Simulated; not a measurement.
# NaSbSe2: pressure against volume

NaSbSe2, P4/mmm, a = 4.153 Å, c = 5.654 Å. The structure is a Materials Project entry; whether it is the stable form wasn't checked. The program: r2SCAN, PAW, 500 eV, Γ-centred 10×10×8 mesh on 4 atoms, Gaussian smearing 0.10 eV; no spin polarisation. Shape and atoms are relaxed at each volume; pressure is positive in compression.

| V (Å³/atom) | P (GPa) |
| --- | --- |
| 22.919 | 3.83 |
| 23.651 | 1.75 |
| 24.382 | 0.00 |
| 25.114 | -1.48 |
| 25.845 | ? |

Take V0 = 24.382 Å³/atom, fit the third-order Birch–Murnaghan form to the other rows, and predict the missing pressure.

With the Eulerian strain f = ½[(V0/V)^(2/3) − 1] and y = P/[3f(1 + 2f)^(5/2)], the form is the line y = B0 + 1.5 B0 (B0′ − 4) f. Rows (f, y): 0.02106, 54.7; 0.01025, 54.1; -0.00976, 53.1. Means f = 0.007183, y = 53.967; Σ(Δf)² = 0.0004890, ΣΔfΔy = 0.02527; the slope is their ratio. y = 53.60 + 51.67 f GPa, so B0 = 53.6 GPa and B0′ = 4 + 2 × (51.67)/(3 × 53.60) = 4.64. At V = 25.845, f = -0.01905, y = 52.62 and P = -2.73 GPa. The run gave -2.74 GPa, so the fit is 0.01 GPa too high, a small miss on the scale of the series. The form still works here, 33 % of the fitted range beyond its end.

Cost: 5 runs of about 11 core-minutes in all, on Arm Neoverse V2 (shared hosts).